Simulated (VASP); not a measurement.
# Projections on local functions: which mistake do these runs share?

Each of these inputs has the same fault, where another one for the same material works.

| Material | Functional | What happens |
|---|---|---|
| CdS, P6_3mc (no. 186) | LDA | stops |
| AlNi₃, Pm-3m (no. 221) | PBE | stops |
| C, Fd-3m (no. 227) | PBEsol | stops |
| Mo, Im-3m (no. 229) | PBE | stops |
| PbO, P4/nmm (no. 129) | PBE | stops |
| PtS₂, P-3m1 (no. 164) | PBE | stops |
| MgO, Fm-3m (no. 225) | PBEsol | stops |
| SiC, P6_3mc (no. 186) | LDA | stops |

VASP's message: «LPRJ_READER ERROR: function: 1 is not a simple spherical harmonic L= -3».

## Answer

Hybrid orbitals asked of PAW projectors.

The input for CdS that works:

INCAR.step1:
```
SYSTEM = CdS
PREC = Accurate ; ENCUT = 500
EDIFF = 1E-6 ; ISMEAR = 0
SIGMA = 0.02 ; LASPH = .True.
LREAL = .False. ; ALGO = Normal
NELM = 120 ; LWAVE = .True.
LCHARG = .False. ; NBANDS = 30
KPAR = 4 ; GGA = CA
```

INCAR.step2:
```
SYSTEM = CdS
ALGO = None
EDIFF = 1E-6
ENCUT = 500
GGA = CA
ISMEAR = 0
ISTART = 1
LASPH = .True.
LCHARG = .False.
LOCPROJ = "1 2 : s : Pr
1 2 : p : Pr
1 2 : d : Pr
3 4 : s : Pr
3 4 : p : Pr"
LREAL = .False.
LWAVE = .False.
NBANDS = 30
NELM = 1
PREC = Accurate
SIGMA = 0.02
```

INCAR.step3:
```
SYSTEM = CdS
ALGO = None
EDIFF = 1E-6
ENCUT = 500
GGA = CA
ISMEAR = 0
ISTART = 1
LASPH = .True.
LCHARG = .False.
LOCPROJ = "1 2 : s : Hy 1 2.0
1 2 : p : Hy 1 2.0
1 2 : d : Hy 1 2.0
3 4 : s : Hy 1 2.0
3 4 : p : Hy 1 2.0"
LREAL = .False.
LWAVE = .False.
NBANDS = 30
NELM = 1
PREC = Accurate
SIGMA = 0.02
```

KPOINTS:
```
Automatic mesh
0
Gamma
  7 7 4
  0 0 0
```

POSCAR:
```
CdS
1.0
    4.1500000000      0.0000000000      0.0000000000
   -2.0750000000      3.5940054257      0.0000000000
    0.0000000000      0.0000000000      6.7370000000
Cd S
2 2
Direct
    0.6666666667      0.3333333333      0.5000000000
    0.3333333333      0.6666666667      0.0000000000
    0.6666666667      0.3333333333      0.8750000000
    0.3333333333      0.6666666667      0.3750000000
```

Commands (each step's output is kept before the next begins):
```
cat potpaw_LDA.64/Cd/POTCAR potpaw_LDA.64/S/POTCAR > POTCAR
cp INCAR.step1 INCAR
mpirun -np 4 vasp_std > vasp.out
cp INCAR.step2 INCAR
mpirun -np 1 vasp_std > vasp.out
cp INCAR.step3 INCAR
mpirun -np 1 vasp_std > vasp.out
```

Changes against the working input:
```
(step 2)
- LOCPROJ = "1 2 : s : Pr
1 2 : p : Pr
1 2 : d : Pr
3 4 : s : Pr
3 4 : p : Pr"
+ LOCPROJ = 1 : sp3 : Pr
```
